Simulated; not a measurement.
The system is Ta2Se.

```xyz
6
Lattice="3.3750 0.0000 0.0000 0.0000 3.3750 0.0000 0.0000 0.0000 9.8320" Properties=species:S:1:pos:R:3 pbc="T T T"
Ta    0.0000    1.6875    9.0690
Ta    1.6875    0.0000    0.7630
Ta    0.0000    1.6875    2.4059
Ta    1.6875    0.0000    7.4261
Se    0.0000    1.6875    6.2286
Se    1.6875    0.0000    3.6034
```

Base run:

| Property | Result |
| --- | --- |
| Program | unnamed code |
| Functional | r2SCAN |
| Potentials or basis | all-electron LAPW, scalar-relativistic |
| Cutoff | 251 eV (chosen from the basis error) |
| Basis error allowed | 0.002 eV/atom |
| k mesh | 8 × 8 × 3 |
| Occupations | fermi-dirac, width 0.05 eV |
| Spin | no spin polarisation |

Its results: pressure 0.7 GPa; largest force 0.156 eV/Å.

Question: The run is repeated on the same cell with these changes: functional from r2SCAN to LDA. What comes out?

Answer: Pressure -6.7 GPa; largest force 0.313 eV/Å.

Wall-clock times with 6 atoms in the input: LDA band structure, 1.8 min; r2SCAN band structure, 1.9 min. They ran on 4 threads of Arm Neoverse N1. The times give a sense of scale, and aren't a controlled comparison. The hosts were shared, so the times are rough. The program was a development build.
